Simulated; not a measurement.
Input of a run:

input.yaml

```yaml
crystal:
  lattice:
    - [3.0872933698, 0.0, 0.0]
    - [-1.5436466849, 2.6736744872, 0.0]
    - [0.0, 0.0, 12.91561085]
  atoms:
    - { symbol: Ge, position: [0.3333333333, 0.6666666667, 0.75] }
    - { symbol: Ge, position: [0.6666666667, 0.3333333333, 0.25] }
    - { symbol: Ti, position: [0.6666666667, 0.3333333333, 0.91065908] }
    - { symbol: Ti, position: [0.3333333333, 0.6666666667, 0.08934092] }
    - { symbol: Ti, position: [0.3333333333, 0.6666666667, 0.41065908] }
    - { symbol: Ti, position: [0.6666666667, 0.3333333333, 0.58934092] }
    - { symbol: C, position: [0.0, 0.0, 0.0] }
    - { symbol: C, position: [0.0, 0.0, 0.5] }
hamiltonian:
  xc: pbesol
  pseudopotentials: { kind: paw }
kpoints:
  mp_grid: { grid: [10, 10, 2] }
scf:
  occupations: { method: fermi_dirac, width: 0.05 }
output:
  forces: true
  stress: true
  eigenvalues: true
relax:
  f_tol: 0.01
  max_steps: 40
  cell: { stress_tol: 0.05 }
```

Potentials or basis: built-in PAW.

Run with:

```console
$ dft run input.yaml --threads 4 --pin off --max-ram 11264MiB --backend cpu --events-out ev --progress --plain --runs-dir out
```

Estimate the relaxed cell.

a = 3.053 Å, b = 3.053 Å, c = 12.905 Å, α = 90.00°, β = 90.00°, γ = 120.00°.

Predict the space group after relaxing (to 0.05 Å).

P6_3/mmc (No. 194).

The path:
| step | energy change (eV) | largest force (eV/Å) | volume (Å³) |
| --- | --- | --- | --- |
| 1 | 0.0000 | 0.2724 | 106.61 |
| 2 | -0.0363 | 0.1961 | 103.54 |
| 3 | -0.0426 | 0.0200 | 104.11 |
| 4 | -0.0427 | 0.0007 | 104.14 |
| 5 | -0.0411 | 0.0007 | 104.14 |

Caveat: the plane-wave basis is chosen anew once the cell has moved, so the energies of steps on either side of that aren't comparable; the PAW data sets come from PBE, with cores solved anew for the run's functional, which leaves a small shift of forces and pressure.

The PBEsol cell relaxation behind this (8 atoms in its input) needed 12 s of wall time on 4 threads of Arm Neoverse V2, with a peak memory of 0.43 GiB. The host was shared, and the program was a development build.
